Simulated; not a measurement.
All numbers below come from an electronic-structure code, DFT PBE, scalar-relativistic, plane waves, PAW.

Cutoff 420 eV; k points 10×10×8 on the computed 3-atom cell (Γ-centred); Gaussian smearing, width 0.10 eV; no spin polarisation.

Structure with the computed forces (eV/Å) in the last three columns:

```xyz
3
Lattice="4.1374 -0.0393 0.0116 -2.1027 3.5413 -0.0084 0.0148 -0.0039 5.2444" Properties=species:S:1:pos:R:3:forces:R:3 pbc="T T T" pressure_GPa=-5.07
Te   -0.0468    0.0233    3.9103    0.1820    0.2240    0.1180
Pd   -0.0276    2.4190    0.0258   -0.1630   -0.6850    0.0590
Se    2.1239    1.0558    1.3113   -0.0190    0.4610   -0.1780
```

Stress tensor (GPa, compression positive):

```
-6.37  0.85 -1.30
 0.85 -4.78  1.10
-1.30  1.10 -4.06
```

Cost: the PBE single point behind this (3 atoms in its input) took 90 s (wall time) on one thread (processor not recorded). The program was a development build.
